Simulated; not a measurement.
# NbRu: enthalpy against pressure

NbRu, P4/mmm, a = 3.059 Å, c = 3.417 Å. The structure is a COD entry; whether it is the stable form wasn't checked. The program: PBE, PAW, 420 eV, Γ-centred 14×14×12 mesh on 2 atoms, Gaussian smearing 0.10 eV; no spin polarisation. Cell and atoms are relaxed at each pressure, and no other structure is tried, so the rows at high pressure may lie past a change of phase. y is the enthalpy over the state at zero pressure; there V0 = 15.987 Å³/atom. The pressures are the targets, met within 0.04 GPa.

```
P (GPa) y (eV/atom)
   -3.0      -0.3013
    0.0       0.0000
    3.0       0.2974
    8.0       0.7854
   15.0            ?
   30.0       2.8348
   60.0       5.4327
```

Q: Fit y = c1 P + c2 P² + c3 P³ to the other rows, say what c1 and c2 mean, and predict the missing value.

A: Least squares on the rows shown. y = 0.099724 P − 0.00019578 P² + 7.1348×10⁻⁷ P³. Since dH/dP = V, c1 is V0: 0.099724 eV/GPa × 160.2 = 15.976 Å³ against 15.987; c2 = −V0/(2B0) gives B0 = 255 GPa, where a Birch–Murnaghan fit to the volumes of the same runs (not shown) gives 236 GPa: a cubic over this range folds the higher terms into c2. At P = 15.0 the fit asked for gives 1.4542 eV/atom. The run gave 1.4535 eV/atom, so the fit is 0.0007 eV/atom too high, 0.012 % of the span of the series, against an rms of 0.0002 eV/atom on the fitted rows. With a term in P⁴ added, a fit to the same known rows predicts 1.4534 eV/atom, so most of the miss is curvature that the known rows already hold.

The mesh isn't the same in all rows (14×14×12, 14×14×14).

Time and hardware: 7 of the runs behind this (inputs of 2 atoms) took 5.2 to 38 s of wall time each (median 32 s), on one thread of AMD EPYC 9R45 (Zen 5), where recorded. Of these: PBE cell relaxation, 5.2 s. Some hosts were shared with other jobs. The program was a development build.
